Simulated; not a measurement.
## NbInSe2: what symmetry allows forces and stress to be

```yaml
crystal:
  lattice:
    - [3.66149, 0.00000, 0.00000]
    - [-1.83075, 3.17094, 0.00000]
    - [0.00000, 0.00000, 9.57088]
  atoms:
    - { symbol: Nb, position: [0.00000, 0.00000, 0.50000] }
    - { symbol: In, position: [0.66667, 0.33333, 0.00000] }
    - { symbol: Se, position: [0.66667, 0.33333, 0.67447] }
    - { symbol: Se, position: [0.66667, 0.33333, 0.32553] }
```

Level of theory: DFT PBE, scalar-relativistic, plane waves, PAW.

Cutoff 420 eV; k points 15×15×6 on the computed 4-atom cell (Γ-centred); Gaussian smearing, width 0.10 eV; no spin polarisation.

This distorted cell has space group P-6m2, with 12 operations.

Without a calculation: in which directions can each atom feel a force?

A force must be left unchanged by every operation that keeps its atom in place, so it lies in the space that those operations leave fixed. Atoms that the group maps onto each other feel forces of one size.
```
atom site symmetry operations at the site equivalent to atom allowed force (Cartesian)
 Nb1           -6m2                      12                   1                       none
 In2           -6m2                      12                   2                       none
 Se3            3m.                       6                   3   along (0.00, 0.00, 1.00)
 Se4            3m.                       6                   3   along (0.00, 0.00, 1.00)
```

That leaves 1 independent force component of 12. A relaxation in this cell that keeps the symmetry moves the atoms in these directions alone.

And the stress tensor?

It must be invariant under the point group, which leaves 2 independent components: yz, xz, xy vanish; xx = yy.

Do the computed values obey this?

Yes. Forces (eV/Å):
```
Nb1  0.000  0.000  0.000
In2  0.000  0.000  0.000
Se3  0.000  0.000 -0.724
Se4  0.000  0.000  0.724
```

Stress (GPa, compression positive, xx yy zz yz xz xy): -7.17 -7.17 -4.74 0.00 0.00 0.00. The program imposes the same operations on density, forces and stress, so this confirms the analysis and is no independent test of the calculation.

The PBE single point behind this (4 atoms in its input) took 65 s on one thread (processor not recorded). Command: `dft run input.yaml --threads 1 --pin off --max-ram 1331MiB --backend cpu --events-out ev --progress --plain --runs-dir out`. The program was a development build.
